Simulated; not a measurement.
Fe₃Se₄, several self-consistent solutions

```yaml
crystal:
  lattice:
    - [6.35184, -1.77050, 0.00000]
    - [6.35184, 1.77050, 0.00000]
    - [-5.71975, 0.00000, 11.02005]
  atoms:
    - { symbol: Fe, position: [0.24290, 0.24290, 0.09990] }
    - { symbol: Fe, position: [0.75710, 0.75710, 0.40010] }
    - { symbol: Fe, position: [0.50000, 0.50000, 0.25000] }
    - { symbol: Se, position: [0.38890, 0.38890, 0.02615] }
    - { symbol: Se, position: [0.61110, 0.61110, 0.47385] }
    - { symbol: Se, position: [0.86230, 0.86230, 0.26265] }
    - { symbol: Se, position: [0.13770, 0.13770, 0.23735] }
    - { symbol: Fe, position: [0.24290, 0.24290, 0.59990] }
    - { symbol: Fe, position: [0.75710, 0.75710, 0.90010] }
    - { symbol: Fe, position: [0.50000, 0.50000, 0.75000] }
    - { symbol: Se, position: [0.38890, 0.38890, 0.52615] }
    - { symbol: Se, position: [0.61110, 0.61110, 0.97385] }
    - { symbol: Se, position: [0.86230, 0.86230, 0.76265] }
    - { symbol: Se, position: [0.13770, 0.13770, 0.73735] }
```

Method: r2SCAN, PAW datasets, plane waves to 500 eV, 6×6×2 Γ-centred mesh, fermi-dirac occupations of width 0.050 eV. The atoms are fixed and numbered as listed; spin is collinear, without spin-orbit coupling.

Different starts of the self-consistent cycle ended in different solutions. Their moments in μB:

| state | Fe1 | Fe2 | Fe3 | Fe8 | Fe9 | Fe10 | other atoms together | size of the net moment a cell |
| --- | --- | --- | --- | --- | --- | --- | --- | --- |
| A | 3.06 | 3.06 | 3.04 | -3.06 | -3.06 | -3.04 | 0.00 | 0.00 |
| B | -3.23 | -3.01 | 3.15 | -3.11 | 3.24 | 3.18 | 0.07 | 0.28 |
| C | 3.04 | 3.04 | 2.86 | 3.04 | 3.04 | 2.86 | 0.24 | 18.71 |
| D | 0.00 | 0.00 | 0.00 | 0.00 | 0.00 | 0.00 | 0.00 | 0.00 |

Site moments are taken in small spheres that don't touch (radius about 0.4 of the atom's shortest bond), so those of the magnetic atoms read low, and they needn't add up to the net moment. State D was run without spin polarisation.

Q: Which state has the lowest energy at zero smearing, and how far up are the others?

A: State B (antiparallel, not compensated) is lowest; A (antiparallel, compensated) lies 33 meV above it, C (parallel moments) lies 61 meV above it, D (without moments) lies 334 meV above it, all counted an atom of the cell.

Q: Which states have a gap on the mesh, and what pressure does each exert on this cell?

A: A: no gap, 4.3 GPa; B: no gap, 4.2 GPa; C: no gap, 2.8 GPa; D: no gap, -12.2 GPa (positive in compression). Moments take up room: without them the pressure is lower, so that state wants a smaller cell.

Q: How much does the cell gain by forming moments?

A: 334 meV an atom of the cell, or 779 meV for each Fe atom, against state D, which has none. In a metal like this the level decides whether moments form at all, so this is no ordering energy.

Of 3 runs begun from atoms with typed moments, each in a different pattern, 1 ended in state B: one start isn't enough to call a state the ground state.

The cell is that of a Crystallography Open Database entry, unchanged but doubled along one cell vector so that moments can oppose.

Caveats: only orders that fit this cell and collinear spins were tried, so the true order may need a larger cell or canted moments; atoms and cell are not relaxed, and each state would relax in its own way; semilocal functionals without U often misplace the states of 3d oxides, halides and chalcogenides; a gapless lowest state in a 3d oxide, halide or chalcogenide is often a failure of the level, in order as well as gap; r2SCAN overestimates the moments and magnetic energies of itinerant metals, and can make a paramagnetic metal magnetic; the k mesh is coarse, so differences of a few meV are uncertain where a state is a metal; one start a pattern, so a lower state of the same pattern may exist.
